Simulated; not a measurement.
## AlIr under changes of volume

One of the cells (13.427 Å³/atom); the others are scaled copies at fixed shape and fractional positions:

```
Ir Al
1.0
     2.99455    0.00000    0.00000
     0.00000    2.99455    0.00000
     0.00000    0.00000    2.99455
Ir Al
1 1
Direct
  0.50000 0.50000 0.50000
  0.00000 0.00000 0.00000
```

The cell comes from a database or a generator and needn't be the stable form of this composition.

* Program: an electronic-structure code
* Functional: LDA
* Potentials or basis: all-electron LAPW, scalar-relativistic
* Cutoff: 247 eV (chosen from the basis error)
* Basis error allowed: 0.001 eV/atom
* k mesh: 9 × 9 × 9
* Occupations: fermi-dirac, width 0.05 eV
* Spin: no spin polarisation

| volume (Å³/atom) | energy over the lowest point (meV/atom) | pressure (GPa) |
| --- | --- | --- |
| 12.621 | 13.16 | 10.0 |
| 12.890 | 1.75 | 3.9 |
| 13.158 | 0.00 | -1.6 |
| 13.427 | 6.84 | -6.4 |
| 13.695 | 21.35 | -10.7 |
| 13.964 | 42.69 | -14.5 |
| 14.232 | ? | ? |

Question: What does the run at 14.232 Å³/atom give?

Answer: Energy over the lowest point 70.10 meV/atom; pressure -18.0 GPa.

Worked out: A Birch-Murnaghan fit of order 3 (a polynomial in V^(-2/3)) to the other rows has its minimum at 13.08 Å³/atom with B0 = V·E''(V) = 259 GPa and B' = 4.6. It gives 70.04 meV/atom at 14.232 Å³/atom, against the run's 70.10, and -dE/dV = -18.0 GPa, against -18.0.

Energies are extrapolated to zero smearing.

Cost: 7 timed runs behind this (LDA single point; inputs of 2 atoms) took 9.2 to 10 s of wall time each (median 9.8 s), on one thread of Arm Neoverse V1. Launch command: `dft run input.yaml --threads 1 --pin off --max-ram 3072MiB --backend cpu --events-out ev --progress --plain --runs-dir out`. The hosts were shared with other jobs. The program was a development build.
